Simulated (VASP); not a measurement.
# TiO (P-62m) in VASP: a series of runs

The runs below take TiO through single point, with PBE.

Program: VASP 6.6.1. These are calculated values, not measurements. Logs are shortened: lines on timing, memory, paths and dates and some standing lists are left out, and cuts for length are marked.

## (1) The crystal as given

Symmetry: P-62m, No. 189, hexagonal system. Conventional cell: a = 4.989 Å, b = 4.989 Å, c = 2.873 Å, α = 90.00°, β = 90.00°, γ = 120.00°. Ti (site symmetry -62m) has 3 O at 1.97 Å as nearest neighbours. Ti (site symmetry -6) has 6 O at 2.10 Å as nearest neighbours. Around O (site symmetry m2m) lie 5 Ti at 1.97 to 2.10 Å.

The cell comes from a database or a generator and needn't be the stable form of this composition.

## (2) Single point, PBE

Input file INCAR:

```
ADDGRID = F
ALGO = Normal
EDIFF = 1E-6
ENCUT = 550
GGA = PE
ISIF = 2
ISMEAR = 0
LASPH = T
LCHARG = F
LREAL = F
LWAVE = F
NELM = 100
PREC = Low
SIGMA = 0.05
```

Input file KPOINTS:

```
k-points
0
Gamma
  4 4 6
```

Input file POSCAR:

```
TiO
1.0
    4.9890877720      0.0000000000      0.0000000000
   -2.4945438860      4.3206767523      0.0000000000
    0.0000000000      0.0000000000      2.8733134400
Ti O
3 3
Direct
    0.0000000000      0.0000000000      0.0000000000
    0.3333333333      0.6666666667      0.5000000000
    0.6666666667      0.3333333333      0.5000000000
    0.0000000000      0.3944407600      0.0000000000
    0.3944407600      0.0000000000      0.0000000000
    0.6055592400      0.6055592400      0.0000000000
```

Potentials or basis: VASP PAW PBE potentials, release 64 (Ti_sv, O).

Command:

```sh
> cat potpaw_PBE.64/Ti_sv/POTCAR potpaw_PBE.64/O/POTCAR > POTCAR
> mpirun -np 1 vasp_std > vasp.out
```

OUTCAR:

```text
EDIFF = 1E-6
   ENCUT = 550
   GGA = PE
   ISIF = 2
   ISMEAR = 0
   LASPH = T
   LREAL = F
   NELM = 100
   PREC = Low

 Found     16 irreducible k-points:

 Following reciprocal coordinates:
            Coordinates               Weight
  0.000000  0.000000  0.000000      1.000000
  0.250000  0.000000  0.000000      6.000000
  0.500000  0.000000  0.000000      3.000000
  0.250000  0.250000  0.000000      6.000000
  0.000000  0.000000  0.166667      2.000000
  0.250000  0.000000  0.166667     12.000000
   k-points           NKPTS =     16   k-points in BZ     NKDIM =     16   number of bands    NBANDS=     32
   number of dos      NEDOS =    301   number of ions     NIONS =      6
   total plane-waves  NPLWV =  14400
   dimension x,y,z NGX =    30 NGY =   30 NGZ =   16
   dimension x,y,z NGXF=    30 NGYF=   30 NGZF=   18
   ions per type =               3   3
   NGX,Y,Z   is equivalent  to a cutoff of  10.00, 10.00,  9.26 a.u.
   NGXF,Y,Z  is equivalent  to a cutoff of  10.00, 10.00, 10.41 a.u.
 SYSTEM =  unknown system
   PREC   = low       normal or accurate (medium, high low for compatibility)
   ISTART =      0    job   : 0-new  1-cont  2-samecut
   ICHARG =      2    charge: 1-file 2-atom 10-const
   ISPIN  =      1    spin polarized calculation?
   LNONCOLLINEAR =      F non collinear calculations
   LSORBIT =      F    spin-orbit coupling
   LASPH  =      T    aspherical Exc in radial PAW
   ENCUT  =  550.0 eV  40.42 Ry    6.36 a.u.   9.54  9.54  5.49*2*pi/ulx,y,z
   NELM   =    100;   NELMIN=  2; NELMDL= -5     # of ELM steps
   EDIFF  = 0.1E-05   stopping-criterion for ELM
   LREAL  =      F    real-space projection
   EDIFFG = 0.1E-04   stopping-criterion for IOM
   NSW    =      0    number of steps for IOM
   IBRION =     -1    ionic relax: 0-MD 1-quasi-New 2-CG
   NFREE  =      0    steps in history (QN), initial steepest desc. (CG)
   ISIF   =      2    stress and relaxation
   ISYM   =      2    0-nonsym 1-usesym 2-fastsym
   POTIM  = 0.5000    time-step for ionic-motion
   TEBEG  =    0.0;   TEEND  =   0.0 temperature during run
   PSTRESS=    0.0 pullay stress
   NELECT =      54.0000    total number of electrons
   NUPDOWN=      -1.0000    fix difference up-down
   EMIN   =  10.00;   EMAX   =-10.00  energy-range for DOS
   EFERMI =   0.00;   METHOD = LEGACY
   ISMEAR =     0;   SIGMA  =   0.05  broadening in eV -4-tet -1-fermi 0-gaus
   EFERMI_NEDOS =   21; number of points for ismear=-14 and -15
   IALGO  =     38    algorithm
   IMIX   =      4    mixing-type and parameters
     AMIX     =   0.40;   BMIX     =  1.00
     AMIX_MAG =   1.60;   BMIX_MAG =  1.00
  volume/ion in A,a.u.               =      10.32        69.66
  Fermi-wavevector in a.u.,A,eV,Ry     =   1.563942  2.955423 33.278709  2.445916
  Thomas-Fermi vector in A             =   2.666639
   LORBIT       =      0    0 simple, 1 ext, 2 COOP (PROOUT), +10 PAW based schemes
   GGA     = PE    functional components
   LHFCALC =     F    Hartree Fock is set to
   AEXX    =    0.0000 exact exchange contribution
   IVDW    =     0    specifies the selected vdW correction
   LEPSILON=     F    determine dielectric tensor
   LRPA    =     F    only Hartree local field effects (RPA)
 non-spin polarized calculation
 Gauss-broadening in eV      SIGMA  =   0.05
  energy-cutoff  :      550.00
  volume of cell :       61.94
 maximum number of plane-waves:      1847
   NGX = 19   NGY = 19   NGZ = 11

 number of electron      54.0000384 magnetization

 Free energy of the ion-electron system (eV)
  ---------------------------------------------------
  ext. energy  EPLUGINS =         0.00000000
  ---------------------------------------------------
  free energy    TOTEN  =       -53.79354564 eV

  energy without entropy =      -53.79184549  energy(sigma->0) =      -53.79269557

 E-fermi :  10.7428     XC(G=0): -12.4672

 val. band max:       10.7281483870   @ k =   0.2500   0.0000   0.5000
 cond. band min:      10.8398166516   @ k =   0.2500   0.0000   0.1667
 fundamental gap:      0.1116682646
 Fermi energy:        10.7427880970

 k-point     1 :       0.0000    0.0000    0.0000
  band No.  band energies     occupation
      1     -47.6190      2.00000
      2     -47.5398      2.00000
      3     -47.0796      2.00000
      4     -24.0802      2.00000
      5     -24.0801      2.00000
      6     -23.7894      2.00000
      7     -23.7893      2.00000
      8     -23.7653      2.00000
      9     -23.6774      2.00000
     10     -23.4843      2.00000
     11     -23.4842      2.00000
     12     -22.9148      2.00000
     13     -11.3586      2.00000
     14      -9.8380      2.00000
     15      -9.8380      2.00000
     16       1.4543      2.00000
     17       3.1022      2.00000
     18       3.1022      2.00000
     19       4.0468      2.00000
     20       4.0468      2.00000
     21       4.1758      2.00000
     22       4.8616      2.00000
     23       4.8620      2.00000
     24       5.1865      2.00000
     25       7.2815      2.00000
     26       9.8638      2.00000
     27       9.8762      2.00000
     28       9.8762      2.00000
     29      11.0186      0.00000
     30      11.0186      0.00000
     31      11.4634      0.00000
     32      11.4642      0.00000

 k-point     2 :       0.2500    0.0000    0.0000
  band No.  band energies     occupation
      1     -47.6085      2.00000
      2     -47.5498      2.00000
      3     -47.0804      2.00000
      4     -24.1180      2.00000
      5     -24.0624      2.00000
      6     -23.7634      2.00000
      7     -23.7536      2.00000
      8     -23.7382      2.00000
      9     -23.6884      2.00000
     10     -23.5375      2.00000
     11     -23.4950      2.00000
     12     -22.9158      2.00000
     13     -11.1226      2.00000
     14     -10.0273      2.00000
     15      -9.8768      2.00000
     16       1.5647      2.00000
     17       2.5344      2.00000
     18       3.4243      2.00000
     19       3.6908      2.00000
     20       4.0384      2.00000
     21       4.1398      2.00000
     22       4.9122      2.00000
     23       4.9709      2.00000
     24       5.2739      2.00000
     25       7.5555      2.00000
     26       8.8926      2.00000
     27       9.6317      2.00000
     28      10.8907      0.00003
     29      11.2660      0.00000
     30      11.4203      0.00000
     31      11.4814      0.00000
     32      11.6294      0.00000

 k-point     3 :       0.5000    0.0000    0.0000
  band No.  band energies     occupation
      1     -47.5916      2.00000
      2     -47.5660      2.00000
      3     -47.0812      2.00000
      4     -24.1489      2.00000
      5     -23.9855      2.00000
      6     -23.8443      2.00000
      7     -23.7348      2.00000
      8     -23.7064      2.00000
      9     -23.6918      2.00000
     10     -23.5405      2.00000
     11     -23.5103      2.00000
     12     -22.9168      2.00000
     13     -10.6955      2.00000
     14     -10.4074      2.00000
     15      -9.9161      2.00000
     16       1.6541      2.00000
     17       2.4435      2.00000
     18       2.7867      2.00000
     19       4.0287      2.00000
     20       4.1300      2.00000
     21       4.3442      2.00000
     22       4.6486      2.00000
     23       4.7144      2.00000
     24       5.4722      2.00000
     25       8.1912      2.00000
     26       8.6460      2.00000
     27       8.9352      2.00000
     28      11.0480      0.00000
     29      11.6172      0.00000
     30      11.7850      0.00000
     31      12.0297      0.00000
     32      12.0692      0.00000

 k-point     4 :       0.2500    0.2500    0.0000
  band No.  band energies     occupation
      1     -47.5918      2.00000
      2     -47.5658      2.00000
      3     -47.0812      2.00000
      4     -24.1180      2.00000
      5     -24.0203      2.00000
      6     -23.8549      2.00000
      7     -23.7351      2.00000
      8     -23.7062      2.00000
      9     -23.6883      2.00000
     10     -23.5343      2.00000
     11     -23.5053      2.00000
     12     -22.9168      2.00000
     13     -10.7540      2.00000
     14     -10.2896      2.00000
     15      -9.9764      2.00000
     16       1.8130      2.00000
     17       2.1919      2.00000
     18       2.7988      2.00000
     19       4.0552      2.00000
     20       4.1703      2.00000
     21       4.3007      2.00000
     22       4.6642      2.00000
     23       5.0764      2.00000
     24       5.1278      2.00000
     25       8.0878      2.00000
     26       8.6866      2.00000
     27       9.1807      2.00000
     28      11.1408      0.00000
     29      11.4114      0.00000
     30      11.6164      0.00000
     31      11.9981      0.00000
     32      12.0055      0.00000

 k-point     5 :       0.0000    0.0000    0.1667
  band No.  band energies     occupation
      1     -47.6044      2.00000
      2     -47.5269      2.00000
      3     -47.0689      2.00000
      4     -24.0452      2.00000
      5     -24.0450      2.00000
      6     -23.9204      2.00000
      7     -23.7958      2.00000
      8     -23.7615      2.00000
      9     -23.7613      2.00000
     10     -23.4880      2.00000
     11     -23.4878      2.00000
     12     -23.0131      2.00000
     13     -11.0955      2.00000
     14      -9.8911      2.00000
     15      -9.8911      2.00000
     16       1.9019      2.00000
     17       2.9057      2.00000
     18       2.9058      2.00000
     19       3.8418      2.00000
     20       3.8418      2.00000
     21       3.9284      2.00000
     22       4.4362      2.00000
     23       4.7799      2.00000
     24       4.7803      2.00000
     25       8.4676      2.00000
     26       9.5723      2.00000
     27       9.5723      2.00000
     28      10.4854      2.00000
     29      11.4208      0.00000
     30      11.4208      0.00000
     31      11.6332      0.00000
     32      11.6333      0.00000

 k-point     6 :       0.2500    0.0000    0.1667
  band No.  band energies     occupation
      1     -47.5942      2.00000
      2     -47.5366      2.00000
      3     -47.0694      2.00000
      4     -24.0782      2.00000
      5     -24.0285      2.00000
      6     -23.9127      2.00000
      7     -23.8107      2.00000
      8     -23.7446      2.00000
      9     -23.7169      2.00000
     10     -23.5226      2.00000
     11     -23.4972      2.00000
     12     -23.0122      2.00000
     13     -10.8986      2.00000
     14     -10.0325      2.00000
     15      -9.9254      2.00000
     16       1.8982      2.00000
     17       2.4921      2.00000
     18       3.2172      2.00000
     19       3.6955      2.00000
     20       3.8238      2.00000
     21       3.9309      2.00000
     22       4.0882      2.00000
     23       4.7925      2.00000
     24       5.2067      2.00000
     25       8.5469      2.00000
     26       9.2075      2.00000
     27       9.5319      2.00000
     28      10.8398      0.00606
     29      11.3008      0.00000
     30      11.5653      0.00000
     31      11.8233      0.00000
     32      12.0168      0.00000

 [... further k-points ...]

------------------------ aborting loop because EDIFF is reached ----------------------------------------

  FORCE on cell =-STRESS in cart. coord.  units (eV):
  Direction    XX          YY          ZZ          XY          YZ          ZX
  --------------------------------------------------------------------------------------
  -------------------------------------------------------------------------------------
  Total        1.3154783      1.3154783      1.1996883      0.0000000     -0.0000000      0.0000000
  in kB       34.0281512     34.0281512     31.0329502      0.0000000     -0.0000000      0.0000000
  external PRESSURE =      33.0297509 kB  Pullay stress =       0.0000000 kB

 VOLUME and BASIS-vectors are now :
 -----------------------------------------------------------------------------
  energy-cutoff  :      550.00
  volume of cell :       61.94
      direct lattice vectors                 reciprocal lattice vectors
     4.989087772  0.000000000  0.000000000     0.200437444  0.115722612  0.000000000
    -2.494543886  4.320676752  0.000000000     0.000000000  0.231445224  0.000000000
     0.000000000  0.000000000  2.873313440     0.000000000  0.000000000  0.348030252

 POSITION                                       TOTAL-FORCE (eV/Angst)
 -----------------------------------------------------------------------------------
      0.00000      0.00000      0.00000         0.000000     -0.000000      0.000000
     -0.00000      2.88045      1.43666         0.000000     -0.000000      0.000000
      2.49454      1.44023      1.43666         0.000000     -0.000000      0.000000
     -0.98395      1.70425      0.00000        -0.002641      0.004574      0.000000
      1.96790      0.00000      0.00000         0.005282     -0.000000     -0.000000
      1.51059      2.61643      0.00000        -0.002641     -0.004574      0.000000
 -----------------------------------------------------------------------------------
    total drift:                               -0.000174     -0.000302     -0.000073

  FREE ENERGIE OF THE ION-ELECTRON SYSTEM (eV)
  ---------------------------------------------------
  free  energy   TOTEN  =       -53.7935456407 eV

  energy  without entropy=      -53.7918454930  energy(sigma->0) =      -53.79269557
```

It took 16 s on 1 thread of Intel Xeon Platinum 8488C (Sapphire Rapids), shared host; peak memory 0.13 GiB.

These settings aren't checked as converged: the numbers below hold their error.

What came out:

| Property | Result |
| --- | --- |
| Free energy | -53.7935 eV |
| Pressure | 3.3 GPa |
| Largest force | 0.005 eV/Å |
| Band gap on the k mesh | none (metal or under the smearing width) |

Caveat: the k mesh is coarse (spacing up to 0.36 Å⁻¹), so the values aren't converged; semilocal functionals often make such compounds metallic where correlation or magnetic order opens a gap, which also shifts bond lengths.

## (3) Single point, PBE

INCAR is that of step 2.

KPOINTS is that of step 2.

Input file POSCAR:

```
TiO
1.0
    4.9890877720      0.0000000000      0.0000000000
   -2.4945438860      4.3206767523      0.0000000000
    0.0000000000      0.0000000000      2.8733134400
Ti O
3 3
Direct
    0.0160160000      0.0072290000     -0.0050380000
    0.3235960000      0.6568090000      0.4991360000
    0.6571210000      0.3260330000      0.4740560000
   -0.0081450000      0.3758410000      0.0271620000
    0.3870990000     -0.0125600000      0.0093680000
    0.6028860000      0.6045570000      0.0196310000
```

Potentials or basis: VASP PAW PBE potentials, release 64 (Ti_sv, O).

Command:

```sh
> cat potpaw_PBE.64/Ti_sv/POTCAR potpaw_PBE.64/O/POTCAR > POTCAR
> mpirun -np 1 vasp_std > vasp.out
```

Wall time 48 s (1 thread of Intel Xeon Platinum 8488C (Sapphire Rapids), shared host); peak memory 0.18 GiB.

These settings aren't checked as converged: the numbers below hold their error.

What came out:

| Property | Result |
| --- | --- |
| Free energy | -53.4934 eV |
| Pressure | 6.1 GPa |
| Largest force | 2.125 eV/Å |
| Band gap on the k mesh | none (metal or under the smearing width) |

Caveat: the k mesh is coarse (spacing up to 0.36 Å⁻¹), so the values aren't converged; semilocal functionals often make such compounds metallic where correlation or magnetic order opens a gap, which also shifts bond lengths.

## (4) Single point, PBE

Changes to INCAR since step 3:

```diff
@@ -12,3 +12,3 @@
 NELM = 100
-PREC = Low
+PREC = Normal
 SIGMA = 0.05
```

KPOINTS is that of step 3.

Input file POSCAR:

```
TiO
1.0
    4.9890877720      0.0000000000      0.0000000000
   -2.4945438860      4.3206767523      0.0000000000
    0.0000000000      0.0000000000      2.8733134400
Ti O
3 3
Direct
    0.0000000000      0.0000000000      0.0000000000
    0.3333333333      0.6666666667      0.5000000000
    0.6666666667      0.3333333333      0.5000000000
    0.0000000000      0.3944407600      0.0000000000
    0.3944407600      0.0000000000      0.0000000000
    0.6055592400      0.6055592400      0.0000000000
```

Command:

```sh
> cat potpaw_PBE.64/Ti_sv/POTCAR potpaw_PBE.64/O/POTCAR > POTCAR
> mpirun -np 1 vasp_std > vasp.out
```

Run time: 16 s. Hardware: 1 thread of Intel Xeon Platinum 8488C (Sapphire Rapids), shared host; peak memory 0.15 GiB.

The run converged, but some of its settings lie outside the range that counts as converged, so its numbers aren't taken as properties of the crystal.

What came out:

* Free energy: -53.7877 eV
* Pressure: 3.3 GPa
* Largest force: 0.017 eV/Å
* Band gap on the k mesh: none (metal or under the smearing width)

Caveat: the k mesh is coarse (spacing up to 0.36 Å⁻¹), so the values aren't converged; semilocal functionals often make such compounds metallic where correlation or magnetic order opens a gap, which also shifts bond lengths.
